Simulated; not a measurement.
# SrAl2Si2: elastic constants

The task, for SrAl2Si2: tighten the relaxation for response calculations and get the elastic tensor.

Method: DFT PBE, scalar-relativistic, plane waves, PAW.

1 further run of the same task is left out (set aside as unsound or not needed).

**Experimental background.**

“Large nonsaturating magnetoresistance, weak anti-localization and non-trivial topological states in SrAl2Si2”, 2022, arxiv:2208.02060 reports, for a powder of SrAl2Si2: lattice constant a 4.19 Å; lattice constant c 7.429 Å.

The runs below are set against these values where they give the same quantity.

## (1) Starting point

Symmetry: P-3m1, No. 164, trigonal system. The conventional cell has a = 4.206 Å, b = 4.206 Å, c = 7.433 Å, α = 90.00°, β = 90.00°, γ = 120.00°. Sr (site symmetry -3m) has 6 Si at 3.18 Å as nearest neighbours. Al (site symmetry 3m) is surrounded by 4 Si at 2.54 to 2.60 Å. Si (site symmetry 3m) has 4 Al at 2.54 to 2.60 Å and 3 Sr at 3.18 Å as nearest neighbours.

Coordinates:

```
CELL_PARAMETERS angstrom
4.20649 0.00000 0.00000
-2.10325 3.64293 0.00000
0.00000 0.00000 7.43282
ATOMIC_POSITIONS crystal
Sr 0.00000 0.00000 0.00000
Al 0.66667 0.33333 0.37432
Al 0.33333 0.66667 0.62568
Si 0.66667 0.33333 0.72394
Si 0.33333 0.66667 0.27606
```

It goes back to an entry of the Materials Project.

It is the result of an earlier relaxation at this level (volume 22.78 Å³/atom; gap on the mesh: none (metal)).

## (2) A stricter relaxation, with the smearing for a metal

Response runs need a geometry at rest under their own mesh and occupations; hence this stricter relaxation.

File input.yaml:

```yaml
crystal:
  lattice:
    - [4.2064929471, 0.0, 0.0]
    - [-2.1032464735, 3.642929753, 0.0]
    - [0.0, 0.0, 7.4328230244]
  atoms:
    - { symbol: Sr, position: [0.0, 0.0, 0.0] }
    - { symbol: Al, position: [0.6666666667, 0.3333333333, 0.3743190546] }
    - { symbol: Al, position: [0.3333333333, 0.6666666667, 0.6256809454] }
    - { symbol: Si, position: [0.6666666667, 0.3333333333, 0.7239371524] }
    - { symbol: Si, position: [0.3333333333, 0.6666666667, 0.2760628476] }
basis:
  ecutwfc: 420
kpoints:
  mp_grid: { grid: [12, 12, 6] }
hamiltonian:
  xc: pbe
scf:
  occupations: { method: fermi_dirac, width: 0.15 }
output:
  forces: true
  stress: true
  eigenvalues: true
relax:
  adjacent_minimum: "off"
  f_tol: 0.001
  max_steps: 60
  cell: { stress_tol: 0.01 }
```

Command:

```bash
> dft run input.yaml --threads 2 --pin off --max-ram 5120MiB --backend cpu --events-out ev --progress --plain --runs-dir out
```

Standard output, shortened:

```text
Warning: RAYON_NUM_THREADS=2 ignored (pool sized by the plan → 2); use --threads N
band count auto-derived: 18 (N_el = 24.0; filled up to band 12; 17 by the electrons, moments and atoms)
[...]
Pseudopotentials: kind: paw
Pseudopotential: Sr, paw, valence charge 10, recommended cutoff 420 eV (normal), Sr.paw
Pseudopotential: Al, paw, valence charge 3, recommended cutoff 420 eV (normal), Al.paw
Pseudopotential: Si, paw, valence charge 4, recommended cutoff 420 eV (normal), Si.paw
Functional definition: PBE
[...]
Crystal: 5 atoms, lattice volume = 113.900 Å³
Basis set: ecut = 420 eV, 2251 PW (Γ), exchange–correlation on 60×60×100 points (8 copies of the dense FFT grid, shifted against one another)
Bands: 18, of which v1, the nominal top of the filled ones, is band 12 counted from 1 (11 counted from 0)
Symmetry: 12 space group operations
Space group: P-3m1 (ITA 164), of the structure as read, at distance tolerance 4.8e-5 Å
k-points: 100 of 864
[...]
SCF iter   1: F=—  HF=-5892.362283 eV  |F-HF|=—  |Δ(HF+E_count)|=         —  Δρ=1.77e-3  dr2=7.70e-3  ethr=1.77e-3  ⟨swp⟩=8.1  Hψ=12938  notcnv=0
[...]
relax step   1: F+E_penalty+E_count = -5892.36260229 eV  Δ(F+E_penalty+E_count) = +0.000e0 eV  max|allowed force component| = 2.166e-2 eV/Å  Δτ_max = 0.0000 Å  P = -0.010 GPa  Ω = 113.900 Å³  (8 SCF iters, dr2 threshold 1.00e-7 eV, accepted)
[...]
  atom   1  Sr    -0.00000000     0.00000000     0.00000000
  atom   2  Al    -0.00000000    -0.00000000     0.00069952
  atom   3  Al     0.00000000     0.00000000    -0.00069952
  atom   4  Si    -0.00000000    -0.00000000     0.00021101
  atom   5  Si     0.00000000     0.00000000    -0.00021101
[...]
--- Stress (GPa, compression-positive) ---
        0.001009      -0.000000      -0.000000
       -0.000000       0.001009       0.000000
       -0.000000       0.000000      -0.002680
  P = ⅓ Tr σ = -0.0002 GPa (-0.002 kbar)
--- Band table (eV; the first three rows and the last of 100) ---
  k-point 0: bands = ["-28.4134", "-10.5410", "-10.3884", "-10.3884", "-3.4399", "-1.2633", "2.0588", "5.5171", "5.5171", "6.6329", "7.0577", "7.0577", "7.6165", "7.9915", "9.1157", "9.1157", "9.4804", "9.4804"]
[...]
--- Relaxed structure (3 steps of the walk, 3 accepted, 1 SCFs on fresh bases) ---
  F+E_penalty+E_count = -5892.36270040 eV   max|allowed force component| = 6.995e-4 eV/Å   (the final SCF, on the basis selected at the relaxed cell)
  cell:  # Å, volume = 113.9114 Å³
    - [4.2086699264177545, -2.888239222486558e-11, 3.2641571003063823e-20]
    - [-2.1043349631838644, 3.644815072435801, -1.6320785501377323e-19]
    - [5.767726786840588e-20, -2.996998751774701e-19, 7.425859263934441]
  atoms:
    - { symbol: Sr, position: [6.92042217266145e-35, 3.17205668237653e-35, -5.834672338767408e-21] }
    - { symbol: Al, position: [0.6666666666666667, 0.3333333333333333, 0.37423666627842966] }
    - { symbol: Al, position: [0.3333333333333333, 0.6666666666666666, 0.6257633337215703] }
    - { symbol: Si, position: [0.6666666666666667, 0.3333333333333333, 0.7236759422785214] }
    - { symbol: Si, position: [0.3333333333333333, 0.6666666666666666, 0.2763240577214789] }
```

Wall time 63 s (2 threads of AMD EPYC (Zen 3), shared host); peak memory 0.53 GiB.

The steps of the relaxation:

```csv
step,energy from step 1 (eV/cell),largest force component (eV/Å),pressure (GPa),volume (Å³)
1,0.0000,0.0217,-0.01,113.90
2,-0.0001,0.0038,-0.01,113.95
3,-0.0001,0.0007,0.00,113.91
4,-0.0001,0.0007,0.00,113.91
```

Step 1 is the start. Step 4 repeats the geometry before it on a plane-wave basis chosen anew for that cell, so its energy need not be comparable with the rows above.

|  | before | after | change |
| --- | --- | --- | --- |
| a (Å) | 4.206 | 4.209 | +0.1 % |
| b (Å) | 4.206 | 4.209 | +0.1 % |
| c (Å) | 7.433 | 7.426 | -0.1 % |
| volume (Å³/atom) | 22.78 | 22.78 | 0.0 % |
| shortest distance (Å) | 2.536 | 2.536 | 0.0 % |
| space group (0.01 Å) | P-3m1 | P-3m1 | same |

The run keeps the 12 symmetry operations of the start, so it could not have lowered the symmetry.

(Part 1 of 2 ends here.)
